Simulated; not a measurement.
**TiS2: the effect of target pressure**

Crystal: TiS2.

```
CELL_PARAMETERS angstrom
3.41200 0.00000 0.00000
-1.70600 2.95488 0.00000
0.00000 0.00000 5.69500
ATOMIC_POSITIONS crystal
Ti 0.00000 0.00000 0.00000
S 0.66667 0.33333 0.75000
S 0.33333 0.66667 0.25000
```

Alike in all runs:

| Quantity | Value |
| --- | --- |
| Program | unnamed code |
| Task | relaxation of cell and atoms |
| Functional | PBEsol |
| Potentials or basis | all-electron LAPW, scalar-relativistic |
| Basis error allowed | 0.002 eV/atom |
| k mesh | 9 × 9 × 5 |
| Occupations | fermi-dirac, width 0.05 eV |
| Spin | no spin polarisation |

Each run relaxes the cell or the atoms first.

```csv
target pressure,relaxed volume (Å³/atom)
0 GPa,?
5 GPa,16.47
10 GPa,15.54
20 GPa,14.25
30 GPa,13.34
```

Question: What does the run with target pressure 0 GPa give?

Answer: Relaxed volume 18.27 Å³/atom.

Worked out: In Murnaghan's law V^(-B') rises as a straight line in P. The other rows fit best with B' = 3.8, V0 = 17.73 Å³/atom and B0 = 59 GPa, which gives 17.73 Å³/atom at 0 GPa, against the run's 18.27.

Caveats: the volume moved by over 15 % (some runs).

Run times: 5 timed runs behind this (PBEsol cell relaxation; inputs of 3 atoms) took 27 to 46 s of wall time each (median 41 s), on 2 threads of Arm Neoverse V1. Launch command: `dft run input.yaml --threads 2 --pin off --max-ram 8192MiB --backend cpu --events-out ev --progress --plain --runs-dir out`. The hosts were shared, and the program was a development build.
